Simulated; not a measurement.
# SiO2 with carbon replacing Si, one structure, two calculations

Cell: a supercell of SiO2 (space group P2_12_12_1) built from an entry of the Crystallography Open Database (COD; perhaps a calculated or model structure), with the ions relaxed around the defect (PBE).

```xyz
48
Lattice="0.0000 7.2200 7.3000 7.0900 0.0000 7.3000 7.0900 7.2200 0.0000" Properties=species:S:1:pos:R:3 pbc="T T T"
Si    3.9010    3.7541    3.7062
Si   10.3312   10.6807   10.6419
Si    6.8263   11.0018    7.0101
Si    7.2879    3.6619    7.1294
Si   10.4365    7.4026    7.5169
Si    3.7998    6.9866    7.3463
Si    6.9841    7.0296   11.1738
Si    7.1272    7.2396    3.8831
C     5.5169    5.4059    5.5378
Si   11.7553   12.6597   12.6794
Si    5.6163    8.9681    9.1311
Si   12.5700    9.0727    9.0997
Si    8.9679    9.2998    5.5218
Si    9.0314    8.7730   12.7606
Si    8.8448    5.4233    9.2931
Si    8.5887   12.6038    8.9807
O     4.7123    4.9932    4.4588
O    10.7683   11.8748   11.6550
O     6.4050    9.7611    7.9604
O     6.5248    2.6699    8.1636
O     9.5313    8.5808    6.8628
O     3.1149    7.9887    6.2706
O     7.7741    5.7973   10.4610
O     7.8889    6.2093    2.8922
O     8.2536    8.1788    4.5864
O     7.8885    7.6886   12.3561
O     9.6007    6.7539    8.7510
O     2.6619    6.2283    8.2255
O     6.3154    4.3243    5.9544
O     5.5321   11.5624    6.2074
O     4.8770    2.8247    2.8003
O    11.6090   10.1846    9.7807
O     8.0686    4.7776    8.0134
O     7.4416   12.2229    7.8918
O     3.1305    2.7893    4.7606
O     9.7096    9.4079   11.4312
O     6.6767    8.1600   10.0536
O     6.1691    8.2104    2.9971
O     4.7238    5.8137    6.6239
O    10.8144    6.2820    6.4021
O     4.6393    7.8823    8.4143
O    11.7975    8.0369    8.1212
O     6.3144    6.4852    5.1202
O     5.6152    6.4631   11.8420
O     2.8451    4.4166    2.6583
O     9.2091   11.2394    9.6071
O     7.9139   10.4700    5.9241
O     8.3882    2.7590    6.3409
```

Atoms are numbered from 1 in the order listed; like atoms form one site, named after its first atom.

First run. Computed with an electronic-structure code: DFT, PBE, plane waves and PAW, scalar-relativistic, 420 eV cutoff, Γ-centred 2×2×2 k-points, Fermi–Dirac smearing 0.01 eV.

```json
{"site": "Si5", "atom": "5", "V_zz (10²¹ V/m²)": "0.51", "η": "0.96"}
{"site": "Si7", "atom": "7", "V_zz (10²¹ V/m²)": "-0.36", "η": "0.59"}
{"site": "C", "atom": "9", "V_zz (10²¹ V/m²)": "-0.050", "η": "0.60"}
{"site": "Si12", "atom": "12", "V_zz (10²¹ V/m²)": "0.81", "η": "0.11"}
{"site": "O17", "atom": "17", "V_zz (10²¹ V/m²)": "18.23", "η": "0.15"}
{"site": "O29", "atom": "29", "V_zz (10²¹ V/m²)": "18.22", "η": "0.17"}
{"site": "O30", "atom": "30", "V_zz (10²¹ V/m²)": "10.27", "η": "0.11"}
{"site": "O32", "atom": "32", "V_zz (10²¹ V/m²)": "10.06", "η": "0.12"}
{"site": "O34", "atom": "34", "V_zz (10²¹ V/m²)": "9.65", "η": "0.23"}
{"site": "O36", "atom": "36", "V_zz (10²¹ V/m²)": "9.95", "η": "0.15"}
{"site": "O39", "atom": "39", "V_zz (10²¹ V/m²)": "18.30", "η": "0.14"}
{"site": "O42", "atom": "42", "V_zz (10²¹ V/m²)": "9.92", "η": "0.22"}
{"site": "O43", "atom": "43", "V_zz (10²¹ V/m²)": "18.22", "η": "0.16"}
{"site": "O44", "atom": "44", "V_zz (10²¹ V/m²)": "10.46", "η": "0.12"}
```

Second run. The same atoms and settings, except that the functional is r2SCAN and the cutoff is 500 eV.

(1) What does the second run give?

Results:

(1) 

```
site  atom    V_zz     η  change of V_zz
 Si5     5    0.48  0.99           -0.03
 Si7     7   -0.35  0.72           +0.01
   C     9  -0.042  0.72           +0.01
Si12    12    0.83  0.12           +0.02
 O17    17   18.52  0.15           +0.29
 O29    29   18.52  0.17           +0.30
 O30    30   10.15  0.11           -0.12
 O32    32    9.95  0.13           -0.11
 O34    34    9.53  0.23           -0.12
 O36    36    9.83  0.16           -0.12
 O39    39   18.60  0.14           +0.30
 O42    42    9.81  0.22           -0.11
 O43    43   18.52  0.16           +0.30
 O44    44   10.35  0.12           -0.11
```

The largest change of V_zz is on O39, from 18.30 to 18.60. In per cent, |V_zz| changes by -7 to +3 on Si, -1 to +2 on O (all sites that start above 0.5). The table leaves out 34 of the 48 sites, with |V_zz| up to 11.10; their tensors move by 0.13 at most along any direction. The statements above cover all sites.

The defect repeats with the cell of 48 atoms, so it feels its images: sites between two images don't show the values beside a lone defect, and zeros or small values of η there can come from the images' arrangement. O and Si carry a gradient in the pure host already, so the values there aren't the defect's effect alone.
For the second run: The cell keeps the host's lattice, where the r2SCAN pressure is -6 GPa.

Run times: of two timed runs behind this (inputs of 48 atoms), the shorter took 4.7 min of wall time and the longer 19 min, on one thread of Arm Neoverse V2. Launch command: `dft run input.yaml --threads 1 --pin off --max-ram 3072MiB --backend cpu --events-out ev --progress --plain --runs-dir out`. The machines were shared, so the times are rough. The program was a development build.
